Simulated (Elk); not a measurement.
## SmS under changes of volume

One of the cells (25.412 Å³/atom); the others are scaled copies at fixed shape and fractional positions:

```xyz
2
Lattice="0.0000 2.9400 2.9400 2.9400 0.0000 2.9400 2.9400 2.9400 0.0000" Properties=species:S:1:pos:R:3 pbc="T T T"
Sm    2.9400    2.9400    2.9400
S     0.0000    0.0000    0.0000
```

| Property | Result |
| --- | --- |
| Program | Elk 11.2.3 (patched build) |
| Functional | PBE |
| Potentials or basis | APW+lo converged |
| rgkmax | 10 |
| k mesh | 8 × 8 × 8 |
| Occupations | fermi-dirac, width 0.05 eV |
| Spin | collinear spin, ferromagnetic start |
| Seed fields in the spheres | [5.0, 0.0] a.u. |

```tsv
volume (Å³/atom)	energy over the lowest point (meV/atom)	moment (μB per cell)
23.887	21.00	5.95
24.396	18.09	5.96
24.904	19.14	5.97
25.412	0.00	5.96
25.920	30.78	5.98
26.429	?	?
26.937	53.35	5.99
```

Q: What does the run at 26.429 Å³/atom give?

A: Energy over the lowest point 17.22 meV/atom; moment 5.98 μB per cell.

The energies don't lie on one smooth curve, so no fit is given. The run at 26.429 Å³/atom lies farthest off, from a change of basis, grid or state.

Energies are extrapolated to zero smearing.

Caveats: no other magnetic states were tried; the magnetic or orbital state may not be the lowest; without U or exact exchange the f levels are misplaced, which can close gaps and shift moments and volumes.

Run times: 7 timed runs behind this (PBE equation of state; inputs of 2 atoms) needed 2.2 to 3.5 min of wall time each (median 2.7 min), on 4 threads of Arm Neoverse N1 or Intel Xeon Platinum 8175M (Skylake/Cascade Lake). Launch command: `OMP_NUM_THREADS=4 elk`. The hosts were shared, so the times are rough.
